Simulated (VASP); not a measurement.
Set up this calculation in VASP 6.6.1, as the native input.

| Quantity | Value |
| --- | --- |
| Task | work function |
| Functional | PBE |
| Potentials or basis | VASP PAW PBE potentials, release 64 (Mo_sv, P) |
| Cutoff | 520 eV |
| k mesh | 10 × 10 × 1 |
| Occupations | gaussian, width 0.05 eV |
| Spin | no spin polarisation |
| Dipole correction | yes |
| Further INCAR settings | ALGO = Normal; EDIFF = 1e-06 |

The structure of Mo4P3 lies in POSCAR:

```
Mo4P3
1.0
    3.2230000534      0.0000000000      0.0000000000
   -1.6115000267      2.7911999227      0.0000000000
    0.0000000000      0.0000000000     24.5730000000
Mo P
4 3
Direct
    0.0000000000      0.0000000000      0.3052130387
    0.0000000000      0.0000000000      0.4350710129
    0.0000000000      0.0000000000      0.5649289871
    0.0000000000      0.0000000000      0.6947869613
    0.3333333333      0.6666666666      0.3701420258
    0.3333333333      0.6666666666      0.5000000000
    0.3333333333      0.6666666666      0.6298579742
```

The cell isn't the ideal one: the (0 0 1) slab of MoP, cut from the database cell, not relaxed.

These files were run (other wordings do the same):

INCAR

```
  ALGO = Normal
  DIPOL = 0.5 0.5 0.500
  EDIFF = 1E-6
  ENCUT = 520
  GGA = PE
  IDIPOL = 3
  ISIF = 2
  ISMEAR = 0
  LASPH = T
  LCHARG = T
  LDIPOL = T
  LELF = T
  LREAL = F
  LVACPOTAV = T
  LVHAR = T
  LWAVE = F
  NELM = 60
  PREC = Accurate
  SIGMA = 0.05
```

KPOINTS

```
k-points
0
Gamma
  10 10 1
```

Potentials or basis: VASP PAW PBE potentials, release 64 (Mo_sv, P).

Run with:

```bash
$ cat potpaw_PBE.64/Mo_sv/POTCAR potpaw_PBE.64/P/POTCAR > POTCAR
$ mpirun -np 1 vasp_std > vasp.out
```

Results of the run:

* Largest force: 2.243 eV/Å
* Band gap on the k mesh: none (metal or under the smearing width)
* Work function of the upper face: 4.24 eV
* Work function of the lower face: 4.24 eV

Wall time 5.8 min on 1 thread of Intel(R) Xeon(R) Platinum 8175M CPU @ 2.50GHz (Skylake/Cascade Lake), with other jobs on the host, peak memory 0.36 GiB.
